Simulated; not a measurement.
FeS₂

The computed numbers are results of PBE with spin–orbit coupling (two-component spinors) in a plane-wave PAW code at 420 eV, 6×4×8 k-mesh, Gaussian smearing of 0.05 eV; PAW files: the program's generated set soft_2.

```xyz
6
Lattice="4.4392 0.0000 0.0000 0.0000 5.4097 0.0000 0.0000 0.0000 3.3899" Properties=species:S:1:pos:R:3 pbc="T T T"
Fe    0.0000    0.0000    0.0000
Fe    2.2196    2.7048    1.6949
S     0.9155    2.0296    0.0000
S     3.5236    3.3801    0.0000
S     3.1351    0.6752    1.6949
S     1.3040    4.7344    1.6949
```

The chain of runs began from a cell as deposited in COD, expanded in volume.

Magnetic state: non-magnetic, site spin moments none.

The run above is the reference. The same cell was run again with other input settings; several of them aren't fit for production, so the rows show the settings' effect and aren't properties of the material.

| keys changed | outcome | ΔE (meV/atom) | P (GPa) | gap on the mesh (eV) | cell moment (μB) | largest force component (eV/Å) | SCF iterations | rough core-seconds | new warnings |
| --- | --- | --- | --- | --- | --- | --- | --- | --- | --- |
| none (reference) | converged | 0.0 | 0.0 | 0.88 | 0.00 | 0.001 | – | – | – |

ΔE is the energy with the smearing extrapolated to zero. It is left out where the change alters the Hamiltonian or the spin treatment. The varied runs start from atomic densities (corrected by the program's trained start where that serves), with the default search for lower states unless a row changes it.

What happens with these changes: basis.ecutrho_ratio: 4 → 9; hamiltonian.hubbard: {"sites": [{"species": "Fe", "l": "d", "u_eff": 4.0}], "double_counting": "fll"}?

outcome converged, P (GPa) 21.6, gap on the mesh (eV) metal, cell moment (μB) 3.94, largest force component (eV/Å) 1.655, SCF iterations 27, rough core-seconds 400, new warnings filled band counts differ across k points.

What happens with these changes: hamiltonian.xc: "pbe" → "pbesol"; scf.occupations.method: "gaussian" → "cold"; scf.occupations.width: 0.05 → 0.01?

outcome converged, P (GPa) -7.0, gap on the mesh (eV) 0.80, cell moment (μB) 0.00, largest force component (eV/Å) 0.117, SCF iterations 20, rough core-seconds 280.

2 further runs (cut off, refused for memory, with changed atoms or starts, or in doubt) are left out.

Of the reference: Semilocal functionals underestimate band gaps, commonly by a third or more. The starting moments died out; a magnetic state reached from other starts isn't excluded.
